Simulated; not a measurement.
## What is wrong with this input? (Sn)

Someone meant to compute Sn with r2SCAN, plane waves and PAW and wrote this input.

```yaml
crystal:
  lattice:
    - [-3.0060830308, 3.0060830308, 5.5097821712]
    - [3.0060830308, -3.0060830308, 5.5097821712]
    - [3.0060830308, 3.0060830308, -5.5097821712]
  atoms:
    - { symbol: Sn, position: [0.0, 0.0, 0.0] }
basis:
  ecutwfc: 500
kpoints:
  mp_grid: { grid: [6, 6, 6] }
hamiltonian:
  xc: r2scan
scf:
  occupations: { method: gaussian, width: 0.1 }
  max_iter: 71
output:
  forces: true
  stress: true
  eigenvalues: true
```

Command:

```bash
dft run input.yaml --threads 1 --pin off --max-ram 2560MiB --backend cpu --events-out ev --progress --plain --runs-dir out
```

From the log (HF is the Harris–Foulkes energy, dr2 the density residual in eV):

```text
Basis set: ecut = 500 eV, 5029 PW (Γ), exchange–correlation on 216×216×216 points (64 copies of the dense FFT grid, shifted against one another)
Bands: 11, of which v1, the nominal top of the filled ones, is band 7 counted from 1 (6 counted from 0)
Symmetry: 16 space group operations
Space group: I4/mmm (ITA 139), of the structure as read, at distance tolerance 5.8e-5 Å
k-points: 30 of 216
PAW frozen core: Sn, regenerated for the run's functional (the file was generated under x = pbe(κ = 0.804, μ = 0.2195), c = pbe(β = 0.0667))
Initial density: superposition of atomic densities, corrected by the library's trained network
SCF iter   1: HF=-6034.800697 eV  Δρ=3.58e-3  dr2=5.82e-2  dr2_τ=2.75e-4
SCF iter   2: HF=-6034.794872 eV  Δρ=1.60e-3  dr2=1.51e-2  dr2_τ=1.18e-4
SCF iter   3: HF=-6034.795917 eV  Δρ=1.20e-3  dr2=7.74e-3  dr2_τ=1.84e-5
SCF iter   4: HF=-6034.797053 eV  Δρ=3.01e-4  dr2=4.74e-4  dr2_τ=1.21e-6
SCF iter   5: HF=-6034.797244 eV  Δρ=1.39e-4  dr2=4.48e-5  dr2_τ=6.86e-7
SCF iter   6: HF=-6034.797230 eV  Δρ=2.04e-5  dr2=1.99e-6  dr2_τ=1.49e-8
SCF iter   7: HF=-6034.797236 eV  Δρ=4.53e-6  dr2=1.30e-7  dr2_τ=1.48e-9
SCF iter   8: F=-6034.797237 eV  HF=-6034.797237 eV  Δρ=3.34e-6  dr2=5.96e-8  dr2_τ=3.24e-10
SCF 1 converged in 8 iterations: F = -6034.797237 eV  dr2 = 5.96e-8
SCF converged after 8 iterations
Free energy (F): -6034.797237 eV
E sigma→0 (E₀):  -6034.778615 eV
Entropy (-TS):   -0.037244 eV (-37.244 meV/atom)
Fermi energy:    -1.900223 eV
--- Forces (eV/Å), atoms counted from 1 ---
  atom   1  Sn    -0.00000000     0.00000000    -0.00000000
--- Stress (GPa, compression-positive) ---
       -0.880601       0.000000       0.000000
        0.000000      -0.880601       0.000000
        0.000000      -0.000000      -0.496469
  P = ⅓ Tr σ = -0.7526 GPa (-7.526 kbar)
```

Problem. What is the cause?
A. A smearing wider than the gap allows
B. A relaxation cut at too few steps
C. An SCF threshold too tight for the iterations allowed
D. No empty bands beside a smearing
E. Lattice vectors in bohr read as angstrom

Solution. E. Every length is 1.89 times too long, so the atoms are nearly free. The cure is the vectors in angstrom.

Mended input, as a difference (which also takes the mesh and iteration limit of the reference run):

```diff
 crystal:
   lattice:
-    - [-3.0060830308, 3.0060830308, 5.5097821712]
-    - [3.0060830308, -3.0060830308, 5.5097821712]
-    - [3.0060830308, 3.0060830308, -5.5097821712]
+    - [-1.59075, 1.59075, 2.91565]
+    - [1.59075, -1.59075, 2.91565]
+    - [1.59075, 1.59075, -2.91565]
 kpoints:
-  mp_grid: { grid: [6, 6, 6] }
+  mp_grid: { grid: [18, 18, 18] }
 scf:
-  max_iter: 71
```

Result of the mended run: no gap, a pressure of -2.79 GPa. The faulty run's energy lay 3.58 eV per atom higher.

The mended run took 46 s on 1 thread of Intel(R) Xeon(R) Processor @ 2.50GHz (Skylake/Cascade Lake), on a shared host, peak memory 0.55 GiB.

This form isn't the element's structure at ambient conditions.